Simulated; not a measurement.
## Te4Mo3 — quadrupolar parameters

The cell is a measured structure from the Crystallography Open Database (COD), ions relaxed with PBE at fixed cell.

```cif
data_Te4Mo3
_symmetry_space_group_name_H-M 'R-3:H'
_symmetry_Int_Tables_number 148
_cell_length_a 10.1790
_cell_length_b 10.1790
_cell_length_c 11.6740
_cell_angle_alpha 90.000
_cell_angle_beta 90.000
_cell_angle_gamma 120.000
loop_
_atom_site_label
_atom_site_type_symbol
_atom_site_symmetry_multiplicity
_atom_site_Wyckoff_symbol
_atom_site_fract_x
_atom_site_fract_y
_atom_site_fract_z
Te1 Te 6 c 0.0000 0.0000 0.2928
Te3 Te 18 f 0.2954 0.3331 0.5806
Mo Mo 18 f 0.5243 0.3514 0.4319
```

One atom of each set is listed; the run and its k-mesh use a cell of 14 atoms with edges of 7.05, 7.05, 7.05 Å.

Computed with an electronic-structure code: DFT, r2SCAN, plane waves and PAW, scalar-relativistic, 500 eV cutoff, Γ-centred 5×5×5 k-points, Fermi–Dirac smearing 0.05 eV.

Conventions: |V_zz| ≥ |V_yy| ≥ |V_xx|, η = (V_xx − V_yy)/V_zz, C_Q = eQV_zz/h. ν_Q = 3|C_Q|/[2I(2I − 1)].

⁹⁷Mo: I = 5/2, Q = 255.0 mb. Q values from Pyykkö, Mol. Phys. 116, 1328 (2018).

```json
{"site": "Mo", "atoms": "6", "first shell": "4 Mo at 2.68–2.77 Å, 5 Te at 2.73–2.84 Å", "C_Q (MHz)": "22.0", "η": "0.30", "ν_Q (MHz)": "3.30"}
```

Te has no stable isotope with a ground-state quadrupole moment in the table, so these sites are left out.

The largest force is 0.3 eV/Å, so the atoms aren't at the calculated equilibrium and relaxing them would move these values. The run finds no gap above 0.1 eV (a metal, or nearly one), so the gradients can move by 10 % or more with the k-mesh. Without spin–orbit coupling the gradients at and beside Te can be off by some per cent, at some sites by more.

Hardware: 4 threads of Intel Xeon 6975P-C (Granite Rapids) (x86_64; 16 cores open to the job, memory cap 8.0 GiB, no GPU), a shared host with a load of 0.1 a core. Wall time 21 s, CPU time 81 s, peak memory 2.5 GiB.
